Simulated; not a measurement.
Crystal: MoS2.

```
CELL_PARAMETERS angstrom
1.58550 0.91539 6.11500
-1.58550 0.91539 6.11500
0.00000 -1.83078 6.11500
ATOMIC_POSITIONS crystal
Mo 0.00000 0.00000 0.00000
S 0.25000 0.25000 0.25000
S 0.75000 0.75000 0.75000
```

Measurements of this composition are mostly on another form, of space group No. 194.

Base run:

```yaml
Program: an electronic-structure code
Functional: r2SCAN
Potentials_or_basis: all-electron LAPW, scalar-relativistic
Cutoff: 246 eV
Density_cutoff: 983 eV
Basis_error_allowed: 0.002 eV/atom
k_mesh: 10 × 10 × 10
Occupations: fermi-dirac, width 0.05 eV
Spin: no spin polarisation
```

Its results: pressure 7.0 GPa; largest force 0.796 eV/Å.

**Question.** The run is repeated on the same cell with these changes: functional from r2SCAN to LDA. What comes out?

**Answer.** Pressure 0.1 GPa; largest force 0.580 eV/Å.

Caveats: the cell's inner coordinates are idealised or old, which leaves forces on the atoms.

Not every run made on this cell is shown here.

Wall-clock times with 3 atoms in the input: LDA band structure, 11 s on 2 threads of Intel Xeon 6975P-C (Granite Rapids); r2SCAN band structure, 23 s on 2 threads of Arm Neoverse V2. Each time covers all that its run computed. The hosts were shared, so the times are rough. The program was a development build.
